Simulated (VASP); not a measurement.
Input of a VASP 6.6.1 run:

Contents of INCAR:

```
SYSTEM = Sr3SnO
PREC = Accurate
ENCUT = 600
EDIFF = 1E-7
ISMEAR = -1
SIGMA = 0.05
LREAL = .FALSE.
LASPH = .TRUE.
NELM = 100
ALGO = Fast
ISIF = 3
LWAVE = .FALSE.
LCHARG = .FALSE.
GGA = CA
IBRION = 2
NSW = 40
EDIFFG = -0.02
```

Contents of KPOINTS:

```
Automatic mesh
0
G
  5 5 5
  0 0 0
```

File POSCAR:

```
Sr3SnO
1.0
    5.1200000000      0.0000000000      0.0000000000
    0.0000000000      5.1200000000      0.0000000000
    0.0000000000      0.0000000000      5.1200000000
Sn Sr O
1 3 1
Direct
    0.0000000000      0.0000000000      0.0000000000
    0.5000000000      0.5000000000      0.0000000000
    0.5000000000      0.0000000000      0.5000000000
    0.0000000000      0.5000000000      0.5000000000
    0.5000000000      0.5000000000      0.5000000000
```

Potentials or basis: VASP PAW LDA potentials, release 64 (Sn_d, Sr_sv, O).

Run with:

```console
$ cat potpaw_LDA.64/Sn_d/POTCAR potpaw_LDA.64/Sr_sv/POTCAR potpaw_LDA.64/O/POTCAR > POTCAR
$ mpirun -np 1 vasp_std > vasp.out
```

Estimate the space group after relaxing (to 0.05 Å).

Pm-3m (No. 221).

Predict the relaxed cell.

a = 5.032 Å, b = 5.032 Å, c = 5.032 Å, α = 90.00°, β = 90.00°, γ = 90.00°.

Final structure:
```
Sn Sr O
1.0
     5.03227    0.00000    0.00000
     0.00000    5.03227    0.00000
     0.00000    0.00000    5.03227
Sn Sr O
1 3 1
Direct
  0.00000 0.00000 0.00000
  0.50000 0.50000 0.00000
  0.50000 0.00000 0.50000
  0.00000 0.50000 0.50000
  0.50000 0.50000 0.50000
```

LDA usually gives volumes a few per cent too small. Zero-point motion and thermal expansion aren't in these numbers.

Cost: the LDA cell relaxation behind this (5 atoms in its input) needed 11 min (wall time) on one MPI rank of Intel Xeon Platinum 8488C (Sapphire Rapids). The host was shared with other jobs.
